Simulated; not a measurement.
Na4HgP2, a database entry at a rescaled volume

```yaml
crystal:
  lattice:
    - [4.96225, 0.00000, 0.00000]
    - [-2.48112, 4.29743, 0.00000]
    - [0.00000, -2.86495, 8.40483]
  atoms:
    - { symbol: Na, position: [0.20750, 0.41500, 0.62250] }
    - { symbol: Na, position: [0.79250, 0.58500, 0.37750] }
    - { symbol: Hg, position: [0.00000, 0.00000, 0.00000] }
    - { symbol: P, position: [0.09330, 0.18660, 0.27990] }
    - { symbol: P, position: [0.90670, 0.81340, 0.72010] }
    - { symbol: Na, position: [0.40190, 0.80380, 0.20570] }
    - { symbol: Na, position: [0.59810, 0.19620, 0.79430] }
```

Single point with PBE, no spin polarisation. Cutoff 420 eV, PAW datasets, 6×6×6 Γ-centred k mesh, fermi-dirac filling (width 0.1 eV).

Metal or insulator? Give the gap.

The gap is 1.05 eV, indirect (the least direct gap found is 1.20 eV).

What is the formation energy?

-0.37 eV an atom against the elements' usual phases (free molecules for gases, crystals otherwise, with no correction for O₂ or N₂), so it is bound against them; other compounds may still compete. Relaxing would lower it.

What does the stress say?

The pressure is 1.7 GPa (compression positive), so with the atoms held at these fractions the cell would first expand. The principal stresses 0.9, 0.9, 3.2 GPa differ, so its shape would change too.

Which element gives electrons and which takes them?

Bader charges in e: Na +0.78, Hg -0.31, P -1.42. In the mean Na gives up most and P takes most.

Where is the largest force?

The largest is on P5 (and as large on other atoms): 0.52 eV/Å, components (0.00, 0.00, -0.52). It makes 180° with the line to a nearest neighbour, Hg3 at 2.35 Å, pointing away from it.

Origin: a database entry at a rescaled volume. Caveats: no spin-orbit coupling, which can shift this gap by tenths of an eV.

Time and hardware: the run behind this (7 atoms in its input) needed 82 s (wall time) on one thread of Arm Neoverse V1. Command: `dft run input.yaml --threads 1 --pin off --max-ram 2560MiB --backend cpu --events-out ev --progress --plain --runs-dir out`. The host was shared with other jobs. The program was a development build.
